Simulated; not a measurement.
# GdInCu4: In vacancy

Computed with a plane-wave PAW code (scalar-relativistic, PAW set soft_2): PBE, collinear spin, 420 eV cutoff, k-mesh 3×3×3.

The relaxed host crystal (no gap at this level of theory):

```
CELL_PARAMETERS angstrom
0.00000 3.64342 3.64342
3.64342 0.00000 3.64342
3.64342 3.64342 0.00000
ATOMIC_POSITIONS crystal
Cu 0.62447 0.12658 0.62447
Cu 0.62447 0.62447 0.12658
Cu 0.62447 0.62447 0.62447
Cu 0.12658 0.62447 0.62447
Gd 0.00000 0.00000 0.00000
In 0.25000 0.25000 0.25000
```

Supercell of 24 atoms, rows of the matrix [[-1,1,1],[-1,1,-1],[-1,-1,1]] times the cell vectors; In vacancy at (0.250, 0.250, 0.250) in fractions of the cell above. Atoms are relaxed at the host's cell. The cell loses 1 of its 4 In, so this is a heavily defective crystal.

Distances from the empty In site (Å), by shell of the perfect crystal:

```
shell  perfect crystal  relaxed, charge 0
12 Cu             3.02               3.09
 4 Gd             3.16               2.86
```

| charge | moment of the cell (μB) | gap of the cell on the mesh (eV) |
| --- | --- | --- |
| 0 | 28.97 | 0.00 |

At charge 0 the unpaired electrons sit on atoms with moments (μB): 4 Gd of 6.97.

Formation energy of the neutral defect: 1.79 eV, taking atoms from and to the elements' standard states (no corrections for gases), so it belongs to those chemical potentials alone.

Caveats: Gd without a U keeps its half-filled shell, but its 4f levels lie too near the Fermi level; open f or d shells may hold a state above the lowest; small supercell, so energies and levels can be off by tenths of an eV; the atoms kept the symmetry of the start, so a distorted state could lie lower.

Wall time of the runs, where recorded: PBE cell relaxation (6 atoms), 30 s; PBE single point (24 atoms), 48 s; PBE relaxation (23 atoms), 2.2 min. They ran on 8 threads of Arm Neoverse V2. Launch command: `dft run input.yaml --threads 8 --pin off --max-ram 14336MiB --backend cpu --events-out ev --progress --plain --runs-dir out`. This isn't a like-for-like benchmark. The machines were shared, and the program was a development build.
